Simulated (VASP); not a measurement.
## SrFeO3: single point with PBEsol+U

The system is SrFeO3.

```
Sr Fe O
1.0
     3.82881    0.00000    0.00000
     0.00000    3.82881    0.00000
     0.00000    0.00000    3.82881
Sr Fe O
1 1 3
Direct
  0.00000 0.00000 0.00000
  0.50000 0.50000 0.50000
  0.50000 0.50000 0.00000
  0.50000 0.00000 0.50000
  0.00000 0.50000 0.50000
```

The cell is a database's computed one.

```json
{"Program": "VASP 6.6.1", "Task": "single point", "Functional": "PBEsol", "Potentials or basis": "VASP PAW PBE potentials, release 64 (Sr_sv, Fe, O)", "Cutoff": "520 eV", "k mesh": "5 × 5 × 5", "Occupations": "fermi-dirac, width 0.05 eV", "Spin": "collinear spin, ferromagnetic start", "Starting moments": "[0.0, 3.0, 0.0, 0.0, 0.0] μB", "Hubbard terms": "Fe d U = 8 eV", "Further INCAR settings": "ALGO = Normal; EDIFF = 1e-06"}
```

The pressure is 4.3 GPa and the band gap on the k mesh is none (metal or under the smearing width). The net moment is 4.97 μB per cell. The site moments are Sr -0.00; Fe +4.46; O +0.18 μB and the valence electrons inside the program's atomic spheres are Sr 8.00; Fe 7.22; O 5.00.

Levels at points of the mesh, in eV from the Fermi level:
Spin up:
```
           k point  band 19  band 20  band 21  band 22  band 23  band 24
(0.00, 0.00, 0.00)    -0.38    -0.38    -0.38     5.78     5.78     6.75
```
Spin down:
```tsv
k point	band 14	band 15	band 16	band 17	band 18	band 19
(0.00, 0.00, 0.00)	-0.02	-0.02	-0.02	2.99	2.99	2.99
```

Eigenvalues of the final occupation matrices:
```tsv
site	spin	trace	eigenvalues
site 2 d	1	5.23	1.02 1.02 1.02 1.09 1.09
site 2 d	2	0.82	0.09 0.09 0.09 0.28 0.28
```

Run time: 28 s on 1 thread of Intel(R) Xeon(R) 6975P-C (Granite Rapids), on a shared host, peak memory 0.18 GiB.

Caveat: the PAW data sets were made with another functional, which shifts forces and pressure a little; a cell with one magnetic atom can't hold antiferromagnetic order, which such compounds often take. The state reached can hang on the start; a lower one may exist.
